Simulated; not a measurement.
## TiNi: the effect of functional

Crystal: TiNi.

```xyz
2
Lattice="3.0079 0.0000 0.0000 0.0000 3.0079 0.0000 0.0000 0.0000 3.0079" Properties=species:S:1:pos:R:3 pbc="T T T"
Ni    0.0000    0.0000    0.0000
Ti    1.5039    1.5039    1.5039
```

The cell comes from a database or a generator and needn't be the stable form of this composition.

The cell isn't the ideal one: volume scaled by 1.02.

Alike in all runs:

```yaml
Program: an electronic-structure code
Task: single point
Potentials_or_basis: built-in PAW
k_mesh: 9 × 9 × 9
Occupations: fermi-dirac, width 0.05 eV
Spin: collinear spin, ferromagnetic start
Starting_moments: "[1.0, 1.0] μB"
```

| functional | cutoff | pressure (GPa) | moment (μB) |
| --- | --- | --- | --- |
| LDA | 420 eV (not typed: the program's choice for these potentials) | -11.6 | 0.00 |
| PBEsol | 420 eV (not typed: the program's choice for these potentials) | -6.1 | 0.00 |
| r2SCAN | 500 eV (not typed: the program's choice for these potentials) | ? | ? |

What does the run with functional r2SCAN give?

Pressure -2.9 GPa; moment 0.59 μB.

Caveats: the PAW data sets come from PBE, with cores solved anew for the run's functional, which leaves a small shift of forces and pressure; the starting moments weren't kept (some runs); the magnetic or orbital state may not be the lowest (some runs).

Wall-clock times with 2 atoms in the input: LDA single point, 2.5 s; PBEsol single point, 3 s; r2SCAN single point, 9.2 s. They ran on 2 threads of Arm Neoverse V1. Launch command: `dft run input.yaml --threads 2 --pin off --max-ram 5632MiB --backend cpu --events-out ev --progress --plain --runs-dir out`. This isn't a like-for-like benchmark. The hosts were shared, and the program was a development build.
